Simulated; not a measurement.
Sensitivity of the gradients in K₂CO₃ to the input

Cell: an entry of the Crystallography Open Database (COD) whose atoms were relaxed with PBE, the cell held.

Space group C2/c (No. 15); a = 5.6750, b = 9.9200, c = 7.0180 Å, β = 96.80°.

| site | Wyckoff | site symmetry | x | y | z |
| --- | --- | --- | --- | --- | --- |
| K1 | 4e | 2 | 0.5000 | 0.8346 | 0.7500 |
| K3 | 4a | -1 | 0.0000 | 0.0000 | 0.0000 |
| C | 4e | 2 | 0.5000 | 0.8329 | 0.2500 |
| O7 | 4e | 2 | 0.5000 | 0.7019 | 0.2500 |
| O9 | 8f | 1 | 0.6830 | 0.8982 | 0.2027 |

One atom of each set is listed; the run and its k-mesh use a cell of 12 atoms with edges of 5.71, 5.71, 7.02 Å.

Reference run. Level of theory: DFT, PBE, plane waves and PAW, scalar-relativistic, 420 eV cutoff, Γ-centred 5×5×3 k-points, Fermi–Dirac smearing 0.02 eV.

(1) The input is changed as follows: `kpoints.mp_grid.grid`: [5, 5, 3] → [1, 1, 1]; `scf.max_iter`: not typed → 100. What happens to V_zz (10²¹ V/m²) and η?

## Answers

(1) 

```json
{"site": "K1", "V_zz reference": "3.57", "η reference": "0.08", "V_zz changed": "4.87", "η changed": "0.09"}
{"site": "K3", "V_zz reference": "1.45", "η reference": "0.56", "V_zz changed": "0.67", "η changed": "0.37"}
{"site": "C", "V_zz reference": "2.63", "η reference": "0.00", "V_zz changed": "2.73", "η changed": "0.03"}
{"site": "O7", "V_zz reference": "-11.88", "η reference": "0.96", "V_zz changed": "-13.37", "η changed": "0.77"}
{"site": "O9", "V_zz reference": "-11.83", "η reference": "0.97", "V_zz changed": "-13.38", "η changed": "0.75"}
```

The largest change of V_zz is on O9, from -11.83 to -13.38. In per cent, |V_zz| changes by -54 to +36 on K, +4 on C, +13 on O (all sites that start above 0.5). Where |V_zz| stays above 0.1 and the axes keep their order, η moves most on O9, from 0.97 to 0.75. On K3 V_xx and V_yy change places (or their axes turn by over 50°), so the two values of η hide a larger change. At these positions, which the reference run relaxed to, the changed run has forces up to 0.7 eV/Å, so its atoms aren't at their own equilibrium. The changed input holds the Γ point alone as its k-mesh, so its numbers aren't properties of the crystal.

Cost: of two timed runs behind this (inputs of 12 atoms), the shorter needed 3.3 s of wall time and the longer 93 s, on one thread of Arm Neoverse V1. Launch command: `dft run input.yaml --threads 1 --pin off --max-ram 3072MiB --backend cpu --events-out ev --progress --plain --runs-dir out`. The hosts were shared, and the program was a development build.
